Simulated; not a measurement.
This was printed by a script on the program's Python interface, for a single point of SrMg2Bi2, space group P-3m1. What did the script look like? Use: PBE, PAW, the default cutoff (420 eV here), 6×6×3 k-points, Methfessel-Paxton smearing of 0.15 eV.

```xyz
5
Lattice="4.8297 0.0000 0.0000 -2.4149 4.1827 0.0000 0.0000 0.0000 7.9829" Properties=species:S:1:pos:R:3 pbc="T T T"
Sr    0.0000    0.0000    0.0000
Mg    2.4149    1.3942    2.9939
Mg    0.0000    2.7884    4.9890
Bi    2.4149    1.3942    5.9611
Bi    0.0000    2.7884    2.0218
```

```console
$ python run_scf.py
SrMg2Bi2: -32187.914554 eV = -2365.768106 Ry = -1182.884053 Ha
Fermi level 7.5515 eV, 17 k-points, 12 symmetry operations
5 atoms in the frame
grid (36, 36, 54) electrons 60.0
density range 0.0088 to 31.1202 e/A^3
[[1.055 2.605 0.387 0.05  0.038 0.038 0.05  0.387 2.605]
 [2.605 2.605 0.778 0.081 0.041 0.041 0.041 0.081 0.778]
 [0.387 0.778 0.387 0.081 0.043 0.046 0.046 0.043 0.081]
 [0.05  0.081 0.081 0.05  0.041 0.046 0.05  0.046 0.041]
 [0.038 0.041 0.043 0.041 0.038 0.041 0.046 0.046 0.041]
 [0.038 0.041 0.046 0.046 0.041 0.038 0.041 0.043 0.041]
 [0.05  0.041 0.046 0.05  0.046 0.041 0.05  0.081 0.081]
 [0.387 0.081 0.043 0.046 0.046 0.043 0.081 0.387 0.778]
 [2.605 0.778 0.081 0.041 0.041 0.041 0.081 0.778 2.605]]
```

The script that was run (others could print the same):

`run_scf.py`
```python
"""Ground state of SrMg2Bi2 at the given structure."""

import warnings

import dft
import numpy as np

warnings.simplefilter("ignore", dft.DeckWarning)

lattice = dft.Lattice.of(
    [4.829713, 0.0, 0.0],
    [-2.414857, 4.182654, 0.0],
    [0.0, 0.0, 7.982888],
)
sites = [
    ("Sr", [0.0, 0.0, 0.0]),
    ("Mg", [2 / 3, 1 / 3, 0.375044]),
    ("Mg", [1 / 3, 2 / 3, 0.624956]),
    ("Bi", [2 / 3, 1 / 3, 0.746735]),
    ("Bi", [1 / 3, 2 / 3, 0.253265]),
]
system = dft.Crystal(lattice=lattice)
for symbol, position in sites:
    system = system.atom(symbol, position)

# functional, basis and sampling
model = (
    system.calculation()
    .functional(dft.Functional.PBE)
    .pseudopotentials("paw")
    .kpoints(mesh=(6, 6, 3))
    .occupations("methfessel_paxton", width=0.15)
    .forces()
    .density()
)
done = model.run()
summary = done.report

energy = summary["free_energy_ev"]
print("SrMg2Bi2: {:.6f} eV = {:.6f} Ry = {:.6f} Ha".format(energy, energy / 13.605693, energy / 27.211386))
print("Fermi level {:.4f} eV, {} k-points, {} symmetry operations".format(summary["fermi_energy_ev"], summary["n_kpoints"], summary["n_symmetry_ops"]))

if done.unlabelled_reasons:
    print("not a label:", done.unlabelled_reasons)
else:
    print(done.training_frame().splitlines()[0], "atoms in the frame")

rho = done.density()
total = sum(ch.density_e_per_ang3 for ch in rho.channels[:2]) if len(rho.channels) < 3 else rho.channels[0].density_e_per_ang3
print("grid", rho.dims, "electrons", round(float(total.mean() * rho.cell_volume_ang3), 4))
print(f"density range {total.min():.4f} to {total.max():.4f} e/A^3")
print(np.array2string(total[:: max(rho.dims[0] // 8, 1), :: max(rho.dims[1] // 8, 1), 0], precision=3, suppress_small=True))
```

Caveats:
- Total energies depend on the potentials; only differences at equal settings carry meaning. A total without «per atom» is that of the cell as typed.
- Only differences from the Fermi energy are physical; the zero of the scale is a convention.
- An opening on this mesh may only mean that it misses a point where bands touch.
- Spin-orbit coupling, which matters for elements this heavy, is left out.
- Densities and potentials on the grid are those of the valence electrons, and inside the cores they hang on the potentials used.
- This cell is a computed structure, which may not be the phase found in nature.
- Cost: about 2.2 core-seconds.

(Lines on the test bed's own set-up are left out of the output.)
